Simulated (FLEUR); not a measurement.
**MgS under changes of volume**

One of the cells (22.740 Å³/atom); the others are scaled copies at fixed shape and fractional positions:

```xyz
2
Lattice="0.0000 2.8331 2.8331 2.8331 0.0000 2.8331 2.8331 2.8331 0.0000" Properties=species:S:1:pos:R:3 pbc="T T T"
S     1.4166    1.4166    1.4166
Mg    0.0000    0.0000    0.0000
```

The cell comes from a database or a generator and needn't be the stable form of this composition.

| Quantity | Value |
| --- | --- |
| Program | FLEUR MaX-R8.1 (later development tree) |
| Functional | SCAN |
| Potentials or basis | all-electron |
| Basis | FLAPW |
| Kmax | 4.71 1/bohr |
| k mesh | 8 × 8 × 8 |
| Occupations | fermi-dirac, width 0.05 eV |
| Spin | no spin polarisation |

```tsv
volume (Å³/atom)	energy over the lowest point (meV/atom)	gap on the mesh (eV)
21.376	13.20	4.31
21.831	4.85	4.33
22.740	0.00	4.18
23.650	8.20	3.98
24.105	?	?
```

**Question.** What does the run at 24.105 Å³/atom give?

**Answer.** Energy over the lowest point 16.50 meV/atom; gap on the mesh 3.88 eV.

Worked out: A Birch-Murnaghan fit of order 2 (a polynomial in V^(-2/3)) to the other rows has its minimum at 22.60 Å³/atom with B0 = V·E''(V) = 59 GPa. It gives 16.50 meV/atom at 24.105 Å³/atom, against the run's 16.50. A parabola through the other rows of the gap, of slope -8.32 eV per unit of ln V there, extrapolates to 3.83 eV, against the run's 3.88.

Energies are extrapolated to zero smearing.

Caveats: the meta-GGA is that of a development version, with a GGA for the radial functions and cores and without core tails.

A mesh can miss the band edges.

Timing: 5 timed runs behind this (SCAN equation of state; inputs of 2 atoms) took 97 s to 2.5 min of wall time each (median 2 min), on one thread of Arm Neoverse V2. Launch command: `inpgen -f crystal.txt -profile fastHighL; fleur_MPI`. The hosts were shared, so the times are rough.
